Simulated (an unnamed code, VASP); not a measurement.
One calculation of MgSb, two programs

Contents of INCAR:

```
SYSTEM = MgSb
  ALGO = Normal
  EDIFF = 1E-6
  ENCUT = 520
  GGA = PS
  ISIF = 2
  ISMEAR = 0
  LASPH = .TRUE.
  LCHARG = .FALSE.
  LREAL = .FALSE.
  LWAVE = .FALSE.
  NBANDS = 10
  NELM = 100
  PREC = Accurate
  SIGMA = 0.15
```

Contents of KPOINTS:

```
k-points
0
G
  15 15 12
  0 0 0
```

The input POSCAR:

```
MgSb
1.0
    3.5854799547      0.0000000000      0.0000000000
   -1.7927399774      3.1051167255      0.0000000000
    0.0000000000      0.0000000000      4.4681935600
Mg Sb
1 1
Direct
    0.0000000000      0.0000000000      0.0000000000
    0.6666666667      0.3333333333      0.5000000000
```

Input for the unnamed code:

```yaml
crystal:
  lattice:
    - [3.5854799547, 0.0, 0.0]
    - [-1.7927399774, 3.1051167255, 0.0]
    - [0.0, 0.0, 4.46819356]
  atoms:
    - { symbol: Mg, position: [0.0, 0.0, 0.0] }
    - { symbol: Sb, position: [0.6666666667, 0.3333333333, 0.5] }
basis:
  ecutwfc: 420
kpoints:
  mp_grid: { grid: [15, 15, 12] }
hamiltonian:
  xc: pbesol
scf:
  occupations: { method: gaussian, width: 0.15 }
output:
  forces: true
  stress: true
  eigenvalues: true
```

Change from the starting cell: strain -0.030 along x and y, +0.030 along z, atoms carried along.

Alike in both runs: task single point; functional PBEsol; k mesh 15 × 15 × 12; occupations gaussian, width 0.15 eV; no spin polarisation.

```csv
,VASP,unnamed code
version,VASP 6.6.1,unnamed code
potentials or method,"VASP PAW PBE potentials, release 64 (Mg, Sb)","scalar-relativistic, plane waves, PAW"
plane-wave cutoff (eV),520,420
valence electrons in the cell,7,25
```

```tsv
	VASP	unnamed code	unnamed code less VASP
gap on the k mesh at the Fermi level (eV)	none	none	-
pressure (GPa)	-1.0	-1.0	-0.05
largest component of the traceless stress (GPa)	0.96	1.04	+0.076
```

A gap of «none» marks a metal or a gap that the smearing closes. The two sets of potentials don't hold the same shells in valence.

Caveats: the PAW data sets were made with another functional, which shifts forces and pressure a little (VASP). Spin-orbit coupling is left out, which matters for the levels of Sb.

Cost of the runs:

- unnamed code: 9.4 s of wall time on 1 thread (processor not recorded), started by `dft run input.yaml --threads 1 --pin off --max-ram 1228MiB --backend cpu --events-out ev --progress --plain --runs-dir out`.

Each time is that of a single run on a host shared with other jobs, which can slow it. A time includes anything else that the run computed. The unnamed code was a development build. These times show the scale of the cost.
